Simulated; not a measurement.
One structure, 3 elements: Ni3Sn, SnPd3, SnPt3

Plane-wave DFT with scalar-relativistic PAW potentials, cutoff 420 eV, Γ-centred meshes chosen by cell and gap, Gaussian smearing with energies taken to zero width. Every cell was relaxed (cell and atoms) in a run of its own, within the symmetry of its start. Functional: PBEsol.

All members share space group Pm-3m and the same sites; only the element on one set of sites changes (Ni, Pd, Pt). Members needn't be the stable form of their composition. Energies over the elements, where given, are against the elements' standard states in the same functional (H₂, N₂, O₂ and halogens uncorrected, Hg as a solid). The first member:

Space group Pm-3m (No. 221). a = 3.677 Å, b = 3.677 Å, c = 3.677 Å, α = 90.00°, β = 90.00°, γ = 90.00°
```
atom site symmetry x y z
  Ni    3c    4/mm.m  0.0000  0.5000  0.5000
  Sn    1a m-3m  0.0000  0.0000  0.0000
```

| compound | V (Å³/atom) | a (Å) | energy over elements (eV/atom) |
| --- | --- | --- | --- |
| Ni3Sn | 12.43 | 3.677 | -0.218 |
| SnPt3 | 16.08 | 4.006 | -0.394 |

Problem. Predict the member with Pd.

Solution. V (Å³/atom) 15.68, a (Å) 3.974, energy over elements (eV/atom) -0.540. Interpolating linearly in period between Ni and Pt would give 14.25 Å³/atom (9.1 % too small), with -0.306 eV/atom over the elements. Over the whole series the volume grows at each step down the group; all are metallic on the mesh; binding against the elements is strongest for Pd. Pt is hardly larger than Pd here (16.08 against 15.68 Å³/atom), as one expects from the lanthanide contraction and relativistic shrinking of 6s.

Spin-orbit coupling is left out, which matters for the bands of heavy elements. Spin polarisation was left out, and a magnetic state may lie lower.

Run times: 7 timed runs behind this took 1.6 to 69 s of wall time each (median 21 s), on 1 to 4 threads of various Arm Neoverse and Intel Xeon processors (where recorded). Launch command of the longest: `dft run input.yaml --threads 1 --pin off --max-ram 2560MiB --backend cpu --events-out ev --progress --plain --runs-dir out`. Some hosts were shared, so the times are rough. The program was a development build.
